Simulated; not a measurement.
**InBi under changes of volume**

One of the cells (29.752 Å³/atom); the others are scaled copies at fixed shape and fractional positions:

```
Bi In
1.0
     4.95890    0.00000    0.00000
     0.00000    4.95890    0.00000
     0.00000    0.00000    4.83960
Bi In
2 2
Direct
  0.50000 0.00000 0.60820
  0.00000 0.50000 0.39180
  0.50000 0.50000 0.00000
  0.00000 0.00000 0.00000
```

* Program: an electronic-structure code
* Functional: LDA
* Potentials or basis: built-in PAW
* Cutoff: 420 eV (not typed: the program's choice for these potentials)
* k mesh: 6 × 6 × 6
* Occupations: fermi-dirac, width 0.05 eV
* Spin: no spin polarisation

```csv
volume (Å³/atom),energy over the lowest point (meV/atom),pressure (GPa),largest force (eV/Å)
27.967,0.81,0.8,0.086
28.562,0.00,-0.3,0.015
29.157,?,?,?
29.752,10.24,-2.3,0.107
30.347,20.40,-3.1,0.160
30.942,33.38,-3.8,0.208
31.537,48.87,-4.5,0.252
```

Question: What does the run at 29.157 Å³/atom give?

Answer: Energy over the lowest point 3.31 meV/atom; pressure -1.4 GPa; largest force 0.049 eV/Å.

Worked out: A Birch-Murnaghan fit of order 3 (a polynomial in V^(-2/3)) to the other rows has its minimum at 28.37 Å³/atom with B0 = V·E''(V) = 55 GPa and B' = 4.9 at fixed shape and positions, which overstates the stiffness. It gives 3.30 meV/atom at 29.157 Å³/atom, against the run's 3.31, and -dE/dV = -1.4 GPa, against -1.4.

Energies are extrapolated to zero smearing.

Caveats: the PAW data sets come from PBE, with cores solved anew for the run's functional, which leaves a small shift of forces and pressure.

Time and hardware: 7 timed runs behind this (LDA single point; inputs of 4 atoms) needed 3.4 to 5 s of wall time each (median 3.7 s), on 2 threads of AMD EPYC 7B13 (Zen 3). Launch command: `dft run input.yaml --threads 2 --pin off --max-ram 5120MiB --backend cpu --events-out ev --progress --plain --runs-dir out`. The hosts were shared, so the times are rough. The program was a development build.
